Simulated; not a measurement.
# Co (P6_3/mmc): a series of runs

Runs on Co. Level: LDA. Tasks: single point, equation of state.

Program: an electronic-structure code. These are calculated values, not measurements. Logs are shortened: lines on timing, memory, paths and dates and some standing lists are left out, and cuts for length are marked.

### 1 The crystal as given

The structure is hexagonal, space group P6_3/mmc (No. 194). Conventional cell: a = 2.472 Å, b = 2.472 Å, c = 4.021 Å, α = 90.00°, β = 90.00°, γ = 120.00°. Co (site symmetry -6m2) is surrounded by 12 Co at 2.47 Å.

### 2 Single point, LDA, collinear spin, ferromagnetic start, 10.00 Å³/atom (volume scaled by 0.94)

File input.yaml:

```yaml
crystal:
  lattice:
    - [2.4215367659, 0.0, 0.0]
    - [-1.210768383, 2.0971123555, 0.0]
    - [0.0, 0.0, 3.9390568819]
  atoms:
    - { symbol: Co, position: [0.6666666667, 0.3333333333, 0.75], spin: 2.0 }
    - { symbol: Co, position: [0.3333333333, 0.6666666667, 0.25], spin: 2.0 }
hamiltonian:
  xc: lda
  pseudopotentials: { kind: paw }
magnetization:
  spin_polarized: true
kpoints:
  mp_grid: { grid: [12, 12, 7] }
scf:
  occupations: { method: fermi_dirac, width: 0.05 }
output:
  forces: true
  stress: true
  eigenvalues: true
```

Potentials or basis: built-in PAW.

Command:

```sh
dft run input.yaml --threads 2 --pin off --max-ram 5632MiB --backend cpu --events-out ev --progress --plain --runs-dir out
```

Log:

```text
Warning: RAYON_NUM_THREADS=2 ignored (pool sized by the plan → 2); use --threads N
Engine: dft, aarch64-unknown-linux-gnu
Pseudopotentials: kind: paw
Pseudopotential: Co, paw, valence charge 17, recommended cutoff 420 eV (normal), Co.paw
Functional definition: SPW92
  exchange = slater_x
  correlation = pw_c
Crystal: 2 atoms, lattice volume = 20.003 Å³
Basis set: ecut = 420 eV, 379 PW (Γ)
Bands: 23, of which v1, the nominal top of the filled ones, is band 17 counted from 1 (16 counted from 0)
Symmetry: 24 space group operations
Space group: P63/mmc (ITA 194), of the structure as read, at distance tolerance 2.7e-5 Å
Magnetic group: BNS 194.263 (UNI 1493), of the structure as read, at distance tolerance 2.7e-5 Å
k-points: 76 of 1008
Non-local potential: Co, projectors of the file, l = 0: 3, l = 1: 2, l = 2: 3, l = 3: 1
PAW form: soft (Blöchl's): semilocal exchange-correlation on the pseudo side does not see the compensation charge
PAW frozen core: Co, regenerated for the run's functional, and the local potential with it (the file was generated under x = pbe(κ = 0.804, μ = 0.2195149727645171), c = pbe(β = 0.06672455060314922))
PAW one-centre angular grid: Co, 590 points (default); XC on 64 Gauss nodes
Initial density: superposition of atomic densities (chi_scale 0.1, normalization cell)
Starting moments: Σ|m| = 4 μB on 2 of 2 sites
Initial wavefunctions: pseudopotential atomic-orbital guess
Functional: x = slater, c = lda
SCF iter   1: F=—  HF=-10125.046945 eV  |F-HF|=—  |Δ(HF+E_count)|=         —  Δρ=1.32e-1 (↑1.32e-1 ↓6.05e-2)  dr2=3.68e0  dr2_m=4.14e-1  M=2.867 μB ∫|m|=2.956 μB  β_m=0.30  ethr=3.10e-3  ⟨swp⟩=5.3  Hψ=13178  notcnv=0
Mixer restart at iter 1: flushing history
preconditioner: auto → none  [metal: Δε(μ)=0.012 eV  Ē_g=9.725 eV  σ=0.050 eV  W_gap=0.06  n_scr=2 (ndim 8)  ℏωp=35.2 eV  f_vac=0.000  D(μ)=2.96/eV (n_scr^D=36)  sad-step TF]
SCF iter   2: F=—  HF=-10123.800358 eV  |F-HF|=—  |Δ(HF+E_count)|=    1.25e0  Δρ=2.53e-2 (↑2.17e-2 ↓2.53e-2)  dr2=2.30e-1  dr2_m=2.96e-2  M=3.167 μB ∫|m|=3.289 μB  β_m=0.33  ethr=3.10e-3  ⟨swp⟩=2.8  Hψ=7481  notcnv=0  defer=74
SCF iter   3: F=—  HF=-10124.449241 eV  |F-HF|=—  |Δ(HF+E_count)|=   6.49e-1  Δρ=1.40e-2 (↑1.40e-2 ↓1.25e-2)  dr2=2.50e-2  dr2_m=1.38e-2  M=3.130 μB ∫|m|=3.278 μB  β_m=0.45  ethr=6.78e-4  ⟨swp⟩=2.1  Hψ=4951  notcnv=0  defer=74
SCF iter   4: F=—  HF=-10125.121685 eV  |F-HF|=—  |Δ(HF+E_count)|=   6.72e-1  Δρ=1.24e-2 (↑8.58e-3 ↓1.24e-2)  dr2=3.17e-2  dr2_m=6.91e-3  M=3.048 μB ∫|m|=3.217 μB  β_m=0.72  ethr=7.36e-5  ⟨swp⟩=2.7  Hψ=7016  notcnv=0  defer=74
SCF iter   5: F=—  HF=-10125.496442 eV  |F-HF|=—  |Δ(HF+E_count)|=   3.75e-1  Δρ=1.35e-2 (↑1.05e-2 ↓1.35e-2)  dr2=6.36e-2  dr2_m=1.10e-3  M=3.003 μB ∫|m|=3.187 μB  β_m=0.70  ethr=7.36e-5  ⟨swp⟩=2.1  Hψ=6374  notcnv=0  defer=63
SCF iter   6: F=—  HF=-10125.538579 eV  |F-HF|=—  |Δ(HF+E_count)|=   4.21e-2  Δρ=1.60e-3 (↑1.60e-3 ↓9.61e-4)  dr2=8.74e-4  dr2_m=2.97e-5  M=2.987 μB ∫|m|=3.175 μB  β_m=0.85  ethr=7.36e-5  ⟨swp⟩=2.2  Hψ=7093  notcnv=0  defer=61
SCF iter   7: F=—  HF=-10125.540595 eV  |F-HF|=—  |Δ(HF+E_count)|=   2.02e-3  Δρ=6.67e-4 (↑6.67e-4 ↓2.25e-4)  dr2=1.02e-4  dr2_m=9.61e-6  M=2.985 μB ∫|m|=3.174 μB  β_m=0.92  ethr=2.57e-6  ⟨swp⟩=2.2  Hψ=5443  notcnv=0  defer=55
SCF iter   8: F=—  HF=-10125.540713 eV  |F-HF|=—  |Δ(HF+E_count)|=   1.18e-4  Δρ=1.26e-4 (↑1.26e-4 ↓8.36e-5)  dr2=3.40e-7  dr2_m=1.99e-6  M=2.985 μB ∫|m|=3.173 μB  β_m=0.96  ethr=2.99e-7  ⟨swp⟩=2.2  Hψ=5105  notcnv=0  defer=55
SCF iter   9: F=—  HF=-10125.540713 eV  |F-HF|=—  |Δ(HF+E_count)|=   4.33e-7  Δρ=6.11e-5 (↑3.24e-5 ↓6.11e-5)  dr2=8.41e-8  dr2_m=3.92e-7  M=2.985 μB ∫|m|=3.174 μB  β_m=0.98  ethr=9.99e-10  ⟨swp⟩=2.1  Hψ=6128  notcnv=0  defer=55
SCF iter  10: F=—  HF=-10125.540713 eV  |F-HF|=—  |Δ(HF+E_count)|=   2.37e-8  Δρ=4.24e-6 (↑4.24e-6 ↓3.94e-6)  dr2=2.00e-9  dr2_m=1.04e-9  M=2.985 μB ∫|m|=3.174 μB  β_m=0.95  ethr=2.47e-10  ⟨swp⟩=1.8  Hψ=4855  notcnv=0  defer=55
SCF iter  11: F=-10125.540713 eV  HF=-10125.540713 eV  |F-HF|=4.17e-10  |Δ(HF+E_count)|=   3.17e-9  Δρ=1.60e-6 (↑1.60e-6 ↓1.03e-6)  dr2=4.12e-10  dr2_m=4.47e-11  M=2.985 μB ∫|m|=3.174 μB  ethr=5.87e-12  ⟨swp⟩=2.8  Hψ=10356  notcnv=0
SCF 1 converged in 11 iterations: F = -10125.540713 eV  dr2 = 4.12e-10
SCF converged after 11 iterations
Magnetization: 2.9848 μB (18.4924 up, 15.5076 down)
Absolute magnetization: 3.1744 μB (∫|ρ↑−ρ↓|, with the PAW one-centre terms)
Spin contamination: 0.0299 ħ² per cell (⟨S²⟩ above its minimum at these occupations)
Per-site moments (μB) at R_I (Å): [(1.5363882478376334, 0.9963096809807415), (1.5363882478376327, 0.9963096809807415)]
Free energy (F): -10125.540713 eV
Harris-Foulkes:  -10125.540713 eV  (|F-HF|=4.17e-10)
Internal energy: -10125.527785 eV  (E = F + TS)
E sigma→0 (E₀):  -10125.534249 eV
Entropy (-TS):   -0.012929 eV (-6.464 meV/atom)
Fermi energy:    20.117604 eV
--- Per-component energies (eV) ---
  E_band       = -433.626848
  E_kinetic    = 912.915051
  E_local      = -5439.636173  (includes V_loc(G=0)·N_el)
  E_nonlocal   = 918.472933
  E_hartree    = 2282.560924
  E_xc         = -317.080482
  E_vxc        = -411.664595  (∫ρ·V_xc dr)
  E_paw        = -2905.166119  (= ΣΔE_a)
  E_vpaw       = -978.834206  (= ΣTr[D̂ρ^β])
  E_aug_tail   = 0.000099  (compensation charges beyond the density's cutoff)
  E_ewald      = -5578.430520
  E_core_change = 0.836501  (= ΣΔE_core)
  E_smearing   = -0.012929  (= −TS)
  E_closure    = -0.000000  (closes the sum)
  Σ components = -10125.540713   (vs F -10125.540713, Δ=0.00e0)
--- Forces (eV/Å), atoms counted from 1 ---
  atom   1  Co    -0.00000000    -0.00000000     0.00000000
  atom   2  Co     0.00000000     0.00000000     0.00000000
  max |Σ_I F_I| component: 9.25e-18 eV/Å
--- Stress (GPa, compression-positive) ---
        0.822519       0.000000       0.000000
        0.000000       0.822519       0.000000
        0.000000       0.000000      -2.162229
  P = ⅓ Tr σ = -0.1724 GPa (-1.724 kbar)
--- Band table (eV; the first three rows and the last of 152) ---
  k-point 0 ↑: bands = ["-75.0631", "-74.9803", "-38.9169", "-38.5288", "-38.5288", "-38.4694", "-38.4663", "-38.4663", "10.6073", "14.5757", "17.4456", "17.5127", "17.5127", "17.8723", "17.8723", "18.3147", "18.3147", "19.5709", "19.5709", "19.8416", "27.1413", "42.6601", "45.8181"]
  k-point 1 ↑: bands = ["-75.0590", "-74.9845", "-38.8951", "-38.5257", "-38.5257", "-38.4920", "-38.4694", "-38.4694", "10.8248", "14.5282", "17.3847", "17.4580", "17.4580", "17.8103", "17.8103", "18.4525", "18.4525", "19.1038", "19.5573", "19.5573", "28.2950", "42.5299", "44.5334"]
  k-point 2 ↑: bands = ["-75.0476", "-74.9960", "-38.8339", "-38.5550", "-38.5171", "-38.5171", "-38.4781", "-38.4781", "11.4553", "14.2547", "17.2313", "17.3916", "17.3916", "17.6623", "17.6623", "17.8603", "18.7509", "18.7509", "19.4905", "19.4905", "30.8984", "40.9051", "43.0506"]
  k-point 75 ↓: bands = ["-73.1402", "-73.1402", "-37.0703", "-37.0703", "-36.9967", "-36.9649", "-36.7804", "-36.7804", "17.1286", "17.2221", "17.2221", "17.2396", "18.1847", "18.1847", "19.6921", "19.9794", "21.2511", "21.2511", "27.0232", "27.0232", "28.1906", "29.5014", "31.3252"]
```

Run time: 3.6 s. Hardware: 2 threads of Arm Neoverse V1, shared host; peak memory 0.34 GiB.

Results:

```yaml
Free_energy: -10125.5407 eV
Pressure: -0.2 GPa
Band_gap_on_the_k_mesh: none (metal or under the smearing width)
Net_moment: 2.98 μB per cell
Absolute_moment: 3.17 μB per cell
Site_moments: Co +1.54 μB
```

Caveat: the pressure holds a Pulay correction of +0.3 GPa for the finite cutoff; the PAW data sets come from PBE, with cores solved anew for the run's functional, which leaves a small shift of forces and pressure.

### 3 Single point, LDA, collinear spin, ferromagnetic start, 10.21 Å³/atom (volume scaled by 0.96)

Changes to input.yaml since step 2:

```diff
@@ -2,5 +2,5 @@
   lattice:
-    - [2.4215367659, 0.0, 0.0]
-    - [-1.210768383, 2.0971123555, 0.0]
-    - [0.0, 0.0, 3.9390568819]
+    - [2.4385904036, 0.0, 0.0]
+    - [-1.2192952018, 2.1118812389, 0.0]
+    - [0.0, 0.0, 3.9667976331]
   atoms:
@@ -21 +21,5 @@
   eigenvalues: true
+  write_density: true
+  write_potential: true
+  elf: true
+  volumetric_format: npy
```

Potentials or basis: built-in PAW.

Command:

```sh
dft run input.yaml --threads 2 --pin off --max-ram 5632MiB --backend cpu --events-out ev --progress --plain --runs-dir out
```

Run time: 4.3 s. Hardware: 2 threads of Arm Neoverse V1, shared host; peak memory 0.34 GiB.

It converged, with:

```
Free energy            : -10125.5327 eV
Pressure               : -5.7 GPa
Band gap on the k mesh : none (metal or under the smearing width)
Net moment             : 3.01 μB per cell
Absolute moment        : 3.20 μB per cell
Site moments           : Co +1.55 μB
```

Caveat: the pressure holds a Pulay correction of +0.3 GPa for the finite cutoff; the PAW data sets come from PBE, with cores solved anew for the run's functional, which leaves a small shift of forces and pressure.

### 4 Single point, LDA, collinear spin, ferromagnetic start, 10.43 Å³/atom (volume scaled by 0.98)

Changes to input.yaml since step 3:

```diff
@@ -2,5 +2,5 @@
   lattice:
-    - [2.4385904036, 0.0, 0.0]
-    - [-1.2192952018, 2.1118812389, 0.0]
-    - [0.0, 0.0, 3.9667976331]
+    - [2.4554087999, 0.0, 0.0]
+    - [-1.2277044, 2.1264463974, 0.0]
+    - [0.0, 0.0, 3.9941557227]
   atoms:
@@ -21,5 +21 @@
   eigenvalues: true
-  write_density: true
-  write_potential: true
-  elf: true
-  volumetric_format: npy
```

Command:

```sh
dft run input.yaml --threads 2 --pin off --max-ram 5632MiB --backend cpu --events-out ev --progress --plain --runs-dir out
```

It took 3.5 s on 2 threads of Arm Neoverse V1, shared host; peak memory 0.34 GiB.

Results (log left out):

```yaml
Free_energy: -10125.5109 eV
Pressure: -10.5 GPa
Band_gap_on_the_k_mesh: none (metal or under the smearing width)
Net_moment: 3.04 μB per cell
Absolute_moment: 3.25 μB per cell
Site_moments: Co +1.57 μB
```

Caveat: the pressure holds a Pulay correction of +0.3 GPa for the finite cutoff; the PAW data sets come from PBE, with cores solved anew for the run's functional, which leaves a small shift of forces and pressure.

### 5 Single point, LDA, collinear spin, ferromagnetic start, 10.64 Å³/atom

Changes to input.yaml since step 4:

```diff
@@ -2,5 +2,5 @@
   lattice:
-    - [2.4554087999, 0.0, 0.0]
-    - [-1.2277044, 2.1264463974, 0.0]
-    - [0.0, 0.0, 3.9941557227]
+    - [2.4719999032, 0.0, 0.0]
+    - [-1.2359999516, 2.1408147143, 0.0]
+    - [0.0, 0.0, 4.02114408]
   atoms:
@@ -21 +21,5 @@
   eigenvalues: true
+  write_density: true
+  write_potential: true
+  elf: true
+  volumetric_format: npy
```

Command:

```sh
dft run input.yaml --threads 2 --pin off --max-ram 5632MiB --backend cpu --events-out ev --progress --plain --runs-dir out
```

It took 4.1 s on 2 threads of Arm Neoverse V1, shared host; peak memory 0.35 GiB.

It converged, with:

* Free energy: -10125.4774 eV
* Pressure: -14.6 GPa
* Band gap on the k mesh: none (metal or under the smearing width)
* Net moment: 3.09 μB per cell
* Absolute moment: 3.31 μB per cell
* Site moments: Co +1.60 μB

Caveat: the pressure holds a Pulay correction of +0.3 GPa for the finite cutoff; the PAW data sets come from PBE, with cores solved anew for the run's functional, which leaves a small shift of forces and pressure.

### 6 Single point, LDA, collinear spin, ferromagnetic start, 10.85 Å³/atom (volume scaled by 1.02)

Changes to input.yaml since step 5:

```diff
@@ -2,5 +2,5 @@
   lattice:
-    - [2.4719999032, 0.0, 0.0]
-    - [-1.2359999516, 2.1408147143, 0.0]
-    - [0.0, 0.0, 4.02114408]
+    - [2.4883712406, 0.0, 0.0]
+    - [-1.2441856203, 2.1549927084, 0.0]
+    - [0.0, 0.0, 4.0477749493]
   atoms:
```

Potentials or basis: built-in PAW.

Command:

```sh
dft run input.yaml --threads 2 --pin off --max-ram 5632MiB --backend cpu --events-out ev --progress --plain --runs-dir out
```

It took 4.3 s on 2 threads of Arm Neoverse V1, shared host; peak memory 0.35 GiB.

Results (log left out):

```
Free energy            : -10125.4338 eV
Pressure               : -18.2 GPa
Band gap on the k mesh : none (metal or under the smearing width)
Net moment             : 3.15 μB per cell
Absolute moment        : 3.37 μB per cell
Site moments           : Co +1.62 μB
```

Caveat: the pressure holds a Pulay correction of +0.3 GPa for the finite cutoff; the PAW data sets come from PBE, with cores solved anew for the run's functional, which leaves a small shift of forces and pressure.

### 7 Single point, LDA, collinear spin, ferromagnetic start, 11.07 Å³/atom (volume scaled by 1.04)

Changes to input.yaml since step 6:

```diff
@@ -2,5 +2,5 @@
   lattice:
-    - [2.4883712406, 0.0, 0.0]
-    - [-1.2441856203, 2.1549927084, 0.0]
-    - [0.0, 0.0, 4.0477749493]
+    - [2.5045299482, 0.0, 0.0]
+    - [-1.2522649741, 2.1689865596, 0.0]
+    - [0.0, 0.0, 4.0740599388]
   atoms:
@@ -21,5 +21 @@
   eigenvalues: true
-  write_density: true
-  write_potential: true
-  elf: true
-  volumetric_format: npy
```

Command:

```sh
dft run input.yaml --threads 2 --pin off --max-ram 5632MiB --backend cpu --events-out ev --progress --plain --runs-dir out
```

Wall time 3.5 s (2 threads of Arm Neoverse V1, shared host); peak memory 0.34 GiB.

The run converged. Its results:

| Quantity | Value |
| --- | --- |
| Free energy | -10125.3812 eV |
| Pressure | -21.3 GPa |
| Band gap on the k mesh | none (metal or under the smearing width) |
| Net moment | 3.20 μB per cell |
| Absolute moment | 3.42 μB per cell |
| Site moments | Co +1.65 μB |

Caveat: the pressure holds a Pulay correction of +0.3 GPa for the finite cutoff; the PAW data sets come from PBE, with cores solved anew for the run's functional, which leaves a small shift of forces and pressure.

### 8 Single point, LDA, collinear spin, ferromagnetic start, 11.28 Å³/atom (volume scaled by 1.06)

Changes to input.yaml since step 7:

```diff
@@ -2,5 +2,5 @@
   lattice:
-    - [2.5045299482, 0.0, 0.0]
-    - [-1.2522649741, 2.1689865596, 0.0]
-    - [0.0, 0.0, 4.0740599388]
+    - [2.5204827983, 0.0, 0.0]
+    - [-1.2602413992, 2.1828021331, 0.0]
+    - [0.0, 0.0, 4.1000100648]
   atoms:
@@ -21 +21,5 @@
   eigenvalues: true
+  write_density: true
+  write_potential: true
+  elf: true
+  volumetric_format: npy
```

Command:

```sh
dft run input.yaml --threads 2 --pin off --max-ram 5632MiB --backend cpu --events-out ev --progress --plain --runs-dir out
```

Run time: 4.3 s. Hardware: 2 threads of Arm Neoverse V1, shared host; peak memory 0.35 GiB.

The run converged. Its results:

| Property | Result |
| --- | --- |
| Free energy | -10125.3207 eV |
| Pressure | -24.2 GPa |
| Band gap on the k mesh | none (metal or under the smearing width) |
| Net moment | 3.24 μB per cell |
| Absolute moment | 3.47 μB per cell |
| Site moments | Co +1.67 μB |

Caveat: the PAW data sets come from PBE, with cores solved anew for the run's functional, which leaves a small shift of forces and pressure.

### 9 Equation of state, LDA, collinear spin, ferromagnetic start

Potentials or basis: built-in PAW.

No new run: the results of the series are fitted here.

What came out:

```
Equilibrium volume                        : 9.99 Å³/atom (rough: see the caveat)
Bulk modulus at fixed shape and positions : 275 GPa (rough)
```

Energy against volume, from the lowest point:
| volume (Å³/atom) | energy (meV/atom) |
| --- | --- |
| 10.002 | 0.00 |
| 10.215 | 4.01 |
| 10.427 | 14.89 |
| 10.640 | 31.65 |
| 10.853 | 53.47 |
| 11.066 | 79.76 |
| 11.279 | 110.03 |

Caveat: the minimum lies near or beyond the end of the volumes run; the cell was scaled at fixed shape and fractional positions, which overstates the stiffness of a crystal with free parameters, most of all of layers and chains.
